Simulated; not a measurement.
The system is TiAu.

```xyz
4
Lattice="4.6151 0.0000 0.0000 0.0000 2.9552 0.0000 0.0000 0.0000 4.9475" Properties=species:S:1:pos:R:3 pbc="T T T"
Au    3.4613    1.4776    3.3440
Au    1.1538    1.4776    1.6035
Ti    3.4613    0.0000    0.8896
Ti    1.1538    0.0000    4.0579
```

The cell is a database's computed one.

A run of the program on this cell left the log below. Logs are shortened: lines on timing, memory, paths and dates and some standing lists are left out, and cuts for length are marked.

```text
Warning: RAYON_NUM_THREADS=2 ignored (pool sized by the plan → 2); use --threads N
Engine: dft, x86_64-unknown-linux-gnu
Pseudopotentials: kind: paw
Pseudopotential: Au, paw, valence charge 19, recommended cutoff 500 eV (meta_gga), Au.paw
Pseudopotential: Ti, paw, valence charge 12, recommended cutoff 500 eV (meta_gga), Ti.paw
Functional definition: r2SCAN
  parameter k0 = 0.174
  parameter k1 = 0.065
  parameter a1 = 4.9479
  exchange = r2scan_x(k0 = k0, k1 = k1, a1 = a1)
  correlation = r2scan_c
Crystal: 4 atoms, lattice volume = 67.476 Å³
Basis set: ecut = 500 eV, 1725 PW (Γ), exchange–correlation on 144×96×160 points (64 copies of the dense FFT grid, shifted against one another)
Bands: 38, of which v1, the nominal top of the filled ones, is band 31 counted from 1 (30 counted from 0)
Symmetry: 8 space group operations
Space group: Pmma (ITA 51), of the structure as read, at distance tolerance 4.1e-5 Å
k-points: 80 of 324
Non-local potential: Au, projectors of the file, l = 0: 3, l = 1: 2, l = 2: 2, l = 3: 1
Non-local potential: Ti, projectors of the file, l = 0: 3, l = 1: 2, l = 2: 3, l = 3: 1
PAW form: soft (Blöchl's): semilocal exchange-correlation on the pseudo side does not see the compensation charge
PAW frozen core: Au, regenerated for the run's functional (the file was generated under x = pbe(κ = 0.804, μ = 0.2195149727645171), c = pbe(β = 0.06672455060314922))
PAW frozen core: Ti, regenerated for the run's functional (the file was generated under x = pbe(κ = 0.804, μ = 0.2195149727645171), c = pbe(β = 0.06672455060314922))
PAW one-centre angular grid: Au, 590 points (default); XC on 160 Gauss nodes
PAW one-centre angular grid: Ti, 590 points (default); XC on 160 Gauss nodes
Initial density: superposition of atomic densities (neutral atoms: chi_scale 0, normalization atom), corrected by the library's trained network
[... 104 lines left out ...]
  E_vtau       = 61.473376  (kinetic-family band-sum trace: ∫τ·v_τ [+ j·A + Jᵃ·Aᵃ] dr)
  E_ewald      = -8054.850156
  E_core_change = -0.859562  (= ΣΔE_core)
  E_smearing   = -0.041471  (= −TS)
  E_closure    = -0.000000  (closes the sum)
  Σ components = -31337.365410   (vs F -31337.365410, Δ=0.00e0)
--- Forces (eV/Å), atoms counted from 1 ---
  atom   1  Au     0.00000000    -0.00000000     0.00367414
  atom   2  Au    -0.00000000     0.00000000    -0.00367414
  atom   3  Ti    -0.00000000    -0.00000000    -0.00428721
  atom   4  Ti     0.00000000     0.00000000     0.00428721
  max |Σ_I F_I| component: 8.67e-19 eV/Å
--- Stress (GPa, compression-positive) ---
        1.986995       0.000000       0.000000
        0.000000       1.970854      -0.000000
        0.000000      -0.000000       1.952254
  P = ⅓ Tr σ = 1.9700 GPa (19.700 kbar)
--- Band table (eV; the first three rows and the last of 80) ---
  k-point 0: bands = ["-90.4088", "-90.4054", "-41.3875", "-41.3612", "-41.2625", "-41.2376", "-41.2015", "-41.1981", "-41.1216", "-41.1134", "-16.6981", "-16.6909", "-16.5933", "-16.5248", "-16.2553", "-16.2309", "8.7850", "10.9913", "11.2097", "11.4307", "11.5335", "13.2612", "13.3934", "13.5452", "13.9891", "13.9969", "14.1306", "14.9962", "16.7703", "17.5236", "17.8908", "18.1072", "18.4403", "20.0199", "20.5731", "20.5795", "20.8008", "20.9446"]
  k-point 1: bands = ["-90.4087", "-90.4054", "-41.4012", "-41.3623", "-41.2623", "-41.2335", "-41.2017", "-41.1870", "-41.1216", "-41.1135", "-16.6970", "-16.6896", "-16.5984", "-16.5263", "-16.2554", "-16.2311", "8.9847", "10.9982", "11.2739", "11.5036", "11.6309", "13.1994", "13.4157", "13.6056", "13.7989", "14.0134", "14.1062", "14.5414", "16.7735", "17.5154", "17.8266", "18.0516", "18.3811", "20.2979", "20.4310", "20.4418", "20.5534", "20.6353"]
  k-point 2: bands = ["-90.4087", "-90.4054", "-41.4207", "-41.3705", "-41.2619", "-41.2227", "-41.2021", "-41.1693", "-41.1215", "-41.1136", "-16.6942", "-16.6868", "-16.6093", "-16.5293", "-16.2556", "-16.2316", "9.5043", "10.9287", "11.4233", "11.7053", "11.8852", "12.8974", "13.3594", "13.4659", "13.7412", "13.8084", "14.0520", "14.0536", "16.7797", "17.5352", "17.7073", "17.9249", "18.2613", "19.3718", "20.1714", "20.3336", "20.5088", "21.0060"]
  k-point 79: bands = ["-90.4025", "-90.4025", "-41.3291", "-41.3291", "-41.2450", "-41.2450", "-41.2381", "-41.2381", "-41.1877", "-41.1877", "-16.6641", "-16.6641", "-16.6322", "-16.6322", "-16.5044", "-16.5044", "11.1548", "11.1548", "11.6246", "11.6246", "12.3970", "12.3970", "12.6488", "12.6488", "14.4844", "14.4844", "16.5105", "16.5105", "17.9582", "17.9582", "18.7244", "18.7244", "19.2003", "19.2003", "20.3660", "20.3660", "20.4869", "20.4869"]
--- Relaxed structure (5 steps of the walk, 4 accepted, 1 SCFs on fresh bases) ---
  F+E_penalty+E_count = -31337.36541010 eV   max|allowed force component| = 4.287e-3 eV/Å   (the final SCF, on the basis selected at the relaxed cell)
  cell:  # Å, volume = 65.7220 Å³
    - [4.6507334665121824, 0.0, 0.0]
    - [0.0, 2.873901058683057, 0.0]
    - [0.0, 0.0, 4.91719360687121]
  atoms:
    - { symbol: Au, position: [0.7500000000000001, 0.5000000000000001, 0.68305107361763] }
    - { symbol: Au, position: [0.25, 0.5000000000000001, 0.31694892638237016] }
    - { symbol: Ti, position: [0.7500000000000001, 0.0, 0.19043522487142214] }
    - { symbol: Ti, position: [0.25, 0.0, 0.8095647751285778] }
```

Task: Write the input and the command behind it.

Result: Relaxation of cell and atoms with r2SCAN, no spin polarisation. The files as run (others can give the same):

input.yaml
```yaml
crystal:
  lattice:
    - [4.61507137, 0.0, 0.0]
    - [0.0, 2.9551944, 0.0]
    - [0.0, 0.0, 4.947513]
  atoms:
    - { symbol: Au, position: [0.75, 0.5, 0.67588952] }
    - { symbol: Au, position: [0.25, 0.5, 0.32411048] }
    - { symbol: Ti, position: [0.75, 0.0, 0.17980949] }
    - { symbol: Ti, position: [0.25, 0.0, 0.82019051] }
hamiltonian:
  xc: r2scan
  pseudopotentials: { kind: paw }
kpoints:
  mp_grid: { grid: [6, 9, 6] }
scf:
  occupations: { method: fermi_dirac, width: 0.05 }
output:
  forces: true
  stress: true
  eigenvalues: true
relax:
  f_tol: 0.01
  max_steps: 40
  cell: { stress_tol: 0.05, p_target: 2.0 }
```

Potentials or basis: built-in PAW.
Launch:
```console
$ dft run input.yaml --threads 2 --pin off --max-ram 5632MiB --backend cpu --events-out ev --progress --plain --runs-dir out
```

Caveat: the plane-wave basis is chosen anew once the cell has moved, so the energies of steps on either side of that aren't comparable; the PAW data sets come from PBE, with cores solved anew for the run's functional, which leaves a small shift of forces and pressure.

The r2SCAN cell relaxation behind this (4 atoms in its input) took 74 s (wall time) on 2 threads of AMD EPYC 7R43 (Zen 3), with a peak memory of 0.71 GiB. The host was shared with other jobs. The program was a development build.
